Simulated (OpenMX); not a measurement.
# InAs (P1) in OpenMX: convergence with NumGridK

Aim: find how far NumGridK must go before the results for InAs settle, at PBE. This setting moves, with any that are tied to it; all else stays.

Program: OpenMX 3.8.5. These are calculated values, not measurements. Logs are shortened: lines on timing, memory, paths and dates and some standing lists are left out, and cuts for length are marked.

## 1. The cell of the first run

The typed cell holds 2 atoms: a = 4.268 Å, b = 4.268 Å, c = 4.268 Å, α = 60.00°, β = 60.00°, γ = 60.00°.

The cell isn't the ideal one: atoms moved at random, drawn with an rms of 0.15 Å.

## 2. With NumGridK 400 200

Input file InAs.dat:

```
System.CurrrentDirectory             ./
System.Name                          InAs
DATA.PATH                            ./DFT_DATA13
level.of.stdout                      1
level.of.fileout                     1
Species.Number                       2
<Definition.of.Atomic.Species
  In  In7.0-s3p2d1           In_PBE13
  As  As7.0-s3p2d1           As_PBE13
Definition.of.Atomic.Species>

Atoms.Number                         2
Atoms.SpeciesAndCoordinates.Unit     AU
<Atoms.SpeciesAndCoordinates
    1  In    0.0470285331   -0.1215179427    0.0570034185   6.500  6.500
    2  As    8.5327644331    8.2910288758    8.5138184245   7.500  7.500
Atoms.SpeciesAndCoordinates>

Atoms.UnitVectors.Unit               AU
<Atoms.UnitVectors
     0.0000000000    5.7031934441    5.7031934441
     5.7031934441    0.0000000000    5.7031934441
     5.7031934441    5.7031934441    0.0000000000
Atoms.UnitVectors>

scf.XcType                           GGA-PBE
scf.SpinPolarization                 off
scf.ElectronicTemperature            580.226
scf.energycutoff                     500.0
scf.maxIter                          100
scf.EigenvalueSolver                 band
scf.Kgrid                            7 7 7
scf.Mixing.Type                      rmm-diisk
scf.Init.Mixing.Weight               0.05
scf.Min.Mixing.Weight                0.001
scf.Max.Mixing.Weight                0.3
scf.Mixing.History                   25
scf.Mixing.StartPulay                8
scf.criterion                        1.0e-8
scf.stress.tensor                    on
MD.Type                              nomd
1DFFT.EnergyCutoff                   400.0
1DFFT.NumGridK                       200
```

Potentials or basis: OpenMX 2013 PBE set, In7.0-s3p2d1, As7.0-s3p2d1, grid cutoff 500 Ry.

The run is started by

```console
$ openmx InAs.dat -nt 1 > InAs.std
```

Wall time 71 s (1 thread of Arm Neoverse N1, shared host); peak memory 0.72 GiB.

What came out:

| Item | Value |
| --- | --- |
| Free energy | -4450.0046 eV |
| Pressure | 7.2 GPa |
| Largest force | 0.825 eV/Å |
| Band gap on the k mesh | 0.29 eV, indirect (least direct gap 0.31 eV) |
| Mulliken charges | In +0.30; As -0.30 e |

## 3. With NumGridK 900 350

InAs.dat, as its differences from that of step 2:

```diff
@@ -41,3 +41,3 @@
 MD.Type                              nomd
-1DFFT.EnergyCutoff                   400.0
-1DFFT.NumGridK                       200
+1DFFT.EnergyCutoff                   900.0
+1DFFT.NumGridK                       350
```

Potentials or basis: OpenMX 2013 PBE set, In7.0-s3p2d1, As7.0-s3p2d1, grid cutoff 500 Ry.

The run is started by

```console
$ openmx InAs.dat -nt 1 > InAs.std
```

It took 72 s on 1 thread of Arm Neoverse N1, shared host; peak memory 0.72 GiB.

Results:

| Quantity | Value |
| --- | --- |
| Free energy | -4450.0094 eV |
| Pressure | 7.2 GPa |
| Largest force | 0.825 eV/Å |
| Band gap on the k mesh | 0.29 eV, indirect (least direct gap 0.31 eV) |
| Mulliken charges | In +0.30; As -0.30 e |

## 4. With NumGridK 1600 500

InAs.dat, as its differences from that of step 3:

```diff
@@ -41,3 +41,3 @@
 MD.Type                              nomd
-1DFFT.EnergyCutoff                   900.0
-1DFFT.NumGridK                       350
+1DFFT.EnergyCutoff                   1600.0
+1DFFT.NumGridK                       500
```

The run is started by

```console
$ openmx InAs.dat -nt 1 > InAs.std
```

Wall time 72 s (1 thread of Arm Neoverse N1, shared host); peak memory 0.72 GiB.

What came out:

```
Free energy            : -4450.0113 eV
Pressure               : 7.2 GPa
Largest force          : 0.825 eV/Å
Band gap on the k mesh : 0.29 eV, indirect (least direct gap 0.31 eV)
Mulliken charges       : In +0.30; As -0.30 e
```

## 5. With NumGridK 2500 700

InAs.dat, as its differences from that of step 4:

```diff
@@ -41,3 +41,3 @@
 MD.Type                              nomd
-1DFFT.EnergyCutoff                   1600.0
-1DFFT.NumGridK                       500
+1DFFT.EnergyCutoff                   2500.0
+1DFFT.NumGridK                       700
```

The run is started by

```console
$ openmx InAs.dat -nt 1 > InAs.std
```

It took 73 s on 1 thread of Arm Neoverse N1, shared host; peak memory 0.72 GiB.

Results:

```yaml
Free_energy: -4450.0097 eV
Pressure: 7.2 GPa
Largest_force: 0.825 eV/Å
Band_gap_on_the_k_mesh: 0.29 eV, indirect (least direct gap 0.31 eV)
Mulliken_charges: In +0.30; As -0.30 e
```

## 6. With NumGridK 3600 900

InAs.dat, as its differences from that of step 5:

```diff
@@ -41,3 +41,3 @@
 MD.Type                              nomd
-1DFFT.EnergyCutoff                   2500.0
-1DFFT.NumGridK                       700
+1DFFT.EnergyCutoff                   3600.0
+1DFFT.NumGridK                       900
```

Potentials or basis: OpenMX 2013 PBE set, In7.0-s3p2d1, As7.0-s3p2d1, grid cutoff 500 Ry.

The run is started by

```console
$ openmx InAs.dat -nt 1 > InAs.std
```

Run time: 76 s. Hardware: 1 thread of Arm Neoverse N1, shared host; peak memory 0.72 GiB.

Results:

* Free energy: -4450.0130 eV
* Pressure: 7.2 GPa
* Largest force: 0.825 eV/Å
* Band gap on the k mesh: 0.29 eV, indirect (least direct gap 0.31 eV)
* Mulliken charges: In +0.30; As -0.30 e

## 7. With NumGridK 4900 1200

InAs.dat, as its differences from that of step 6:

```diff
@@ -41,3 +41,3 @@
 MD.Type                              nomd
-1DFFT.EnergyCutoff                   3600.0
-1DFFT.NumGridK                       900
+1DFFT.EnergyCutoff                   4900.0
+1DFFT.NumGridK                       1200
```

Potentials or basis: OpenMX 2013 PBE set, In7.0-s3p2d1, As7.0-s3p2d1, grid cutoff 500 Ry.

The run is started by

```console
$ openmx InAs.dat -nt 1 > InAs.std
```

InAs.out:

```text
Required cutoff energy (Ryd) for 3D-grids = 500.0000
      Used cutoff energy (Ryd) for 3D-grids = 524.3331, 524.3331, 524.3331
  Num. of grids of a-, b-, and c-axes = 48, 48, 48

  Num.Grid1.    48
  Num.Grid2.    48
  Num.Grid3.    48

  Cell_Volume =    371.008878832503 (Bohr^3)
  GridVol     =      0.003354753317 (Bohr^3)
  Cell vectors (bohr) of the grid cell (gtv)
    gtv_a =  0.000000000000,  0.118816530085,  0.118816530085
    gtv_b =  0.118816530085,  0.000000000000,  0.118816530085
    gtv_c =  0.118816530085,  0.118816530085,  0.000000000000
    |gtv_a| =  0.168031948281
    |gtv_b| =  0.168031948281
    |gtv_c| =  0.168031948281

***********************************************************

***********************************************************
                  SCF history at MD= 1
***********************************************************

   SCF=   1  NormRD=  1.000000000000  Uele= -24.204967368607
   SCF=   2  NormRD=  0.645383995226  Uele= -24.189596243248
   SCF=   3  NormRD=  0.557069064017  Uele= -24.172581540186
   SCF=   4  NormRD=  0.303398894671  Uele= -24.132891003035
   SCF=   5  NormRD=  0.184888882955  Uele= -24.145929173456
   SCF=   6  NormRD=  0.121836011444  Uele= -24.171236319994
   SCF=   7  NormRD=  0.083537799320  Uele= -24.195018997187
   SCF=   8  NormRD=  0.058270615026  Uele= -24.213669645944
   SCF=   9  NormRD=  0.004414840727  Uele= -24.259168418237
   SCF=  10  NormRD=  0.000622132243  Uele= -24.255288262983
   SCF=  11  NormRD=  0.000060989765  Uele= -24.254436680583
   SCF=  12  NormRD=  0.000006086431  Uele= -24.254432185393
   SCF=  13  NormRD=  0.000000478766  Uele= -24.254429379883
   SCF=  14  NormRD=  0.000000081096  Uele= -24.254428895490
   SCF=  15  NormRD=  0.000000004814  Uele= -24.254428869792
   SCF=  16  NormRD=  0.000000000236  Uele= -24.254428871492

***********************************************************
        Total energy (Hartree) at MD = 1
***********************************************************

  Uele.        -24.254428871492

  Ukin.        146.760816273604
  UH0.       -1468.971053189408
  UH1.           0.009014760212
  Una.        -138.048487823745
  Unl.          -5.912171500816
  Uxc0.        -13.067320055068
  Uxc1.        -13.067320055068
  Ucore.      1328.761541340326
  Uhub.          0.000000000000
  Ucs.           0.000000000000
  Uzs.           0.000000000000
  Uzo.           0.000000000000
  Uef.           0.000000000000
  UvdW           0.000000000000
  Utot.       -163.534980249962

  Note:
[... 19 lines left out ...]
  (see also PRB 72, 045121(2005) for the energy contributions)

  Chemical potential (Hartree)      -0.159425624064

***********************************************************
           Eigenvalues (Hartree) of SCF KS-eq.
***********************************************************

   Chemical Potential (Hatree) =  -0.15942562406366
   Number of States            =  27.99999999999998
   Eigenvalues
              Up-spin           Down-spin

   kloop=0
   k1=  -0.42857 k2=  -0.42857 k3=  -0.42857

    1   -1.45087907494938  -1.45087907494938
    2   -1.45072402920736  -1.45072402920736
    3   -1.44914792252996  -1.44914792252996
    4   -1.44894430927143  -1.44894430927143
    5   -1.44812306982609  -1.44812306982609
    6   -0.70587039801455  -0.70587039801455
[... 12 lines left out ...]
   19    0.36631958068101   0.36631958068101
   20    0.50623997373440   0.50623997373440
   [... 8 higher levels ...]

   kloop=1
   k1=  -0.42857 k2=  -0.42857 k3=  -0.28571

    1   -1.45083762499649  -1.45083762499649
    2   -1.45066989745129  -1.45066989745129
    3   -1.44915501606243  -1.44915501606243
    4   -1.44893858724725  -1.44893858724725
    5   -1.44816285787629  -1.44816285787629
    6   -0.70682307196327  -0.70682307196327
[... 12 lines left out ...]
   19    0.34439117930687   0.34439117930687
   20    0.50572460890822   0.50572460890822
   [... 8 higher levels ...]

   [... 169 further k-points ...]

   kloop=171
   k1=   0.00000 k2=  -0.00000 k3=   0.00000

    1   -1.45086938429838  -1.45086938429838
    2   -1.45071692159435  -1.45071692159435
    3   -1.44933130234853  -1.44933130234853
    4   -1.44909759269652  -1.44909759269652
    5   -1.44839616925087  -1.44839616925087
    6   -0.70456242381100  -0.70456242381100
[... 12 lines left out ...]
   19    0.22639383260617   0.22639383260617
   20    0.70713447278567   0.70713447278567
   [... 8 higher levels ...]

***********************************************************
                   Mulliken populations
***********************************************************

  Total spin moment (muB)   0.000000000

                    Up spin      Down spin     Sum           Diff
      1   In      6.349611165  6.349611165  12.699222329   0.000000000
      2   As      7.650388835  7.650388835  15.300777671   0.000000000

 Sum of MulP: up   =    14.00000 down          =    14.00000
              total=    28.00000 ideal(neutral)=    28.00000

  Decomposed Mulliken populations

    1   In          Up spin      Down spin     Sum           Diff
            multiple
  s           0    0.663763170  0.663763170   1.327526340   0.000000000
   sum over m      0.663763170  0.663763170   1.327526340   0.000000000
  s           1    0.002468143  0.002468143   0.004936286   0.000000000
   sum over m      0.002468143  0.002468143   0.004936286   0.000000000
  s           2   -0.000084957 -0.000084957  -0.000169914   0.000000000
   sum over m     -0.000084957 -0.000084957  -0.000169914   0.000000000
   sum over m+mul  0.666146356  0.666146356   1.332292712   0.000000000
  px          0    0.239486769  0.239486769   0.478973538   0.000000000
  py          0    0.239454318  0.239454318   0.478908635   0.000000000
  pz          0    0.239477525  0.239477525   0.478955051   0.000000000
   sum over m      0.718418612  0.718418612   1.436837224   0.000000000
  px          1   -0.009263255 -0.009263255  -0.018526511   0.000000000
  py          1   -0.009333630 -0.009333630  -0.018667260   0.000000000
  pz          1   -0.009285732 -0.009285732  -0.018571463   0.000000000
   sum over m     -0.027882617 -0.027882617  -0.055765234   0.000000000
   sum over m+mul  0.690535995  0.690535995   1.381071990   0.000000000
  d3z^2-r^2   0    0.999175074  0.999175074   1.998350149   0.000000000
  dx^2-y^2    0    0.999173748  0.999173748   1.998347496   0.000000000
  dxy         0    0.998196633  0.998196633   1.996393266   0.000000000
  dxz         0    0.998177994  0.998177994   1.996355989   0.000000000
  dyz         0    0.998205364  0.998205364   1.996410727   0.000000000
   sum over m      4.992928813  4.992928813   9.985857627   0.000000000
   sum over m+mul  4.992928813  4.992928813   9.985857627   0.000000000

    2   As          Up spin      Down spin     Sum           Diff
            multiple
  s           0    0.891153700  0.891153700   1.782307399   0.000000000
   sum over m      0.891153700  0.891153700   1.782307399   0.000000000
  s           1   -0.002328336 -0.002328336  -0.004656671   0.000000000
   sum over m     -0.002328336 -0.002328336  -0.004656671   0.000000000
  s           2    0.002754560  0.002754560   0.005509120   0.000000000
   sum over m      0.002754560  0.002754560   0.005509120   0.000000000
   sum over m+mul  0.891579924  0.891579924   1.783159848   0.000000000
  px          0    0.600713725  0.600713725   1.201427451   0.000000000
  py          0    0.601013539  0.601013539   1.202027078   0.000000000
  pz          0    0.600808682  0.600808682   1.201617363   0.000000000
   sum over m      1.802535946  1.802535946   3.605071892   0.000000000
  px          1   -0.014336176 -0.014336176  -0.028672352   0.000000000
  py          1   -0.014409084 -0.014409084  -0.028818168   0.000000000
  pz          1   -0.014358906 -0.014358906  -0.028717812   0.000000000
   sum over m     -0.043104166 -0.043104166  -0.086208332   0.000000000
   sum over m+mul  1.759431780  1.759431780   3.518863560   0.000000000
  d3z^2-r^2   0    0.999934750  0.999934750   1.999869499   0.000000000
  dx^2-y^2    0    0.999934627  0.999934627   1.999869254   0.000000000
  dxy         0    0.999836252  0.999836252   1.999672504   0.000000000
  dxz         0    0.999834429  0.999834429   1.999668857   0.000000000
  dyz         0    0.999837074  0.999837074   1.999674148   0.000000000
   sum over m      4.999377132  4.999377132   9.998754263   0.000000000
   sum over m+mul  4.999377132  4.999377132   9.998754263   0.000000000

***********************************************************
       xyz-coordinates (Ang) and forces (Hartree/Bohr)
***********************************************************

<coordinates.forces
  2
    1    In     0.02489  -0.06430   0.03016  -0.004533616525 -0.012995764099 -0.008247409540
    2    As     4.51534   4.38742   4.50532   0.004679569369  0.012815846153  0.007933464885
coordinates.forces>

***********************************************************
       Fractional coordinates of the final structure
***********************************************************

     1     In     0.99022100000699   0.01977399999761   0.98847199999537
     2     As     0.72521500000649   0.76760100000270   0.72853700000276
```

Wall time 77 s (1 thread of Arm Neoverse N1, shared host); peak memory 0.72 GiB.

What came out:

```
Free energy            : -4450.0138 eV
Pressure               : 7.2 GPa
Largest force          : 0.825 eV/Å
Band gap on the k mesh : 0.29 eV, indirect (least direct gap 0.31 eV)
Mulliken charges       : In +0.30; As -0.30 e
```

## 8. Summary

| NumGridK | energy less the tightest run, at zero smearing (meV/atom) | SCF cycles | CPU time (s) | peak memory (GiB) |
| --- | --- | --- | --- | --- |
| 400 200 | 4.64 | 16 | 71 | 0.72 |
| 900 350 | 2.25 | 16 | 72 | 0.72 |
| 1600 500 | 1.27 | 16 | 72 | 0.72 |
| 2500 700 | 2.08 | 16 | 73 | 0.72 |
| 3600 900 | 0.40 | 16 | 76 | 0.72 |
| 4900 1200 | 0.00 | 16 | 77 | 0.72 |

Against the tightest run, the energy stays within 1 meV/atom from 3600 900 on. Values are those asked for, which the program may round to a finer grid. The tightest run that finished is the yardstick and may itself not be fully converged.

Caveats: spin-orbit coupling is left out, which moves the levels of the heavy elements; an odd mesh through Γ misses points on the zone boundary, where band edges often lie; the basis of atomic orbitals isn't converged, which shifts pressures, moduli and gaps.
